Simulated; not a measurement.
# AgPd under changes of volume

One of the cells (16.002 Å³/atom); the others are scaled copies at fixed shape and fractional positions:

```
Ag Pd
1.0
     1.41194    0.81519    4.63436
    -1.41194    0.81519    4.63436
     0.00000   -1.63037    4.63436
Ag Pd
1 1
Direct
  0.00000 0.00000 0.00000
  0.50000 0.50000 0.50000
```

The cell comes from a database or a generator and needn't be the stable form of this composition.

| Item | Value |
| --- | --- |
| Program | unnamed code |
| Functional | PBE |
| Potentials or basis | built-in PAW |
| Cutoff | 420 eV (not typed: the program's choice for these potentials) |
| k mesh | 11 × 11 × 11 |
| Occupations | fermi-dirac, width 0.05 eV |
| Spin | no spin polarisation |

```tsv
volume (Å³/atom)	energy over the lowest point (meV/atom)	pressure (GPa)
15.042	?	?
15.362	30.32	10.1
15.682	13.82	6.6
16.002	3.98	3.4
16.322	0.00	0.7
16.642	1.17	-1.7
16.963	6.85	-3.9
```

What does the run at 15.042 Å³/atom give?

Energy over the lowest point 54.39 meV/atom; pressure 14.1 GPa.

Worked out: A Birch-Murnaghan fit of order 3 (a polynomial in V^(-2/3)) to the other rows has its minimum at 16.40 Å³/atom with B0 = V·E''(V) = 127 GPa and B' = 5.7 at fixed shape and positions, which overstates the stiffness. It gives 54.43 meV/atom at 15.042 Å³/atom, against the run's 54.39, and -dE/dV = 14.1 GPa, against 14.1.

Energies are extrapolated to zero smearing.

Cost: 7 timed runs behind this (PBE single point; inputs of 2 atoms) needed 2.5 to 3.3 s of wall time each (median 2.9 s), on 2 threads of Intel Xeon at 2.7 GHz. Launch command: `dft run input.yaml --threads 2 --pin off --max-ram 5120MiB --backend cpu --events-out ev --progress --plain --runs-dir out`. The hosts were shared, and the program was a development build.
